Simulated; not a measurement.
What is wrong with this input? (Al3Cu)

Intended: Al3Cu, r2SCAN, plane waves and PAW. The input:

```yaml
crystal:
  lattice:
    - [2.7784054294, 0.0, 0.0]
    - [0.0, 2.7784054294, 0.0]
    - [0.0, 0.0, 7.51340341]
  atoms:
    - { symbol: Al, position: [0.0, 0.0, 0.5] }
    - { symbol: Al, position: [0.5, 0.5, 0.22611551] }
    - { symbol: Al, position: [0.5, 0.5, 0.77388449] }
    - { symbol: Cu, position: [0.0, 0.0, 0.0] }
basis:
  ecutwfc: 500
kpoints:
  mp_grid: { grid: [16, 16, 6] }
hamiltonian:
  xc: r2scan
scf:
  occupations: { method: gaussian, width: 0.1 }
  n_extra_bands: 0
output:
  forces: true
  stress: true
  eigenvalues: true
```

Command:

```bash
dft run input.yaml --threads 1 --pin off --max-ram 2560MiB --backend cpu --events-out ev --progress --plain --runs-dir out
```

Output, shortened:

```text
Error: inconsistent input (scf.n_extra_bands, scf.occupations.method): n_bands = 14 leaves no empty band above the 14 bands per channel that the deck's 28 electrons occupy, and the occupations search for the Fermi level (a smearing at a finite width, or tetrahedra): a level found among occupied bands alone can fill a metal as an insulator …
```

Task: Why did this happen?

Result: The fault is no empty bands beside a smearing. A smearing spreads electrons over states above the Fermi level, and these must be among the bands solved. The cure is more bands.

Mended input, as a difference:

```diff
 scf:
-  n_extra_bands: 0
```

Result of the mended run: a pressure of 0.49 GPa, a largest force of 0.154 eV/Å, no gap.

The mended run took 21 s on 1 thread of Intel(R) Xeon(R) 6975P-C (Granite Rapids) (shared host), peak memory 0.63 GiB.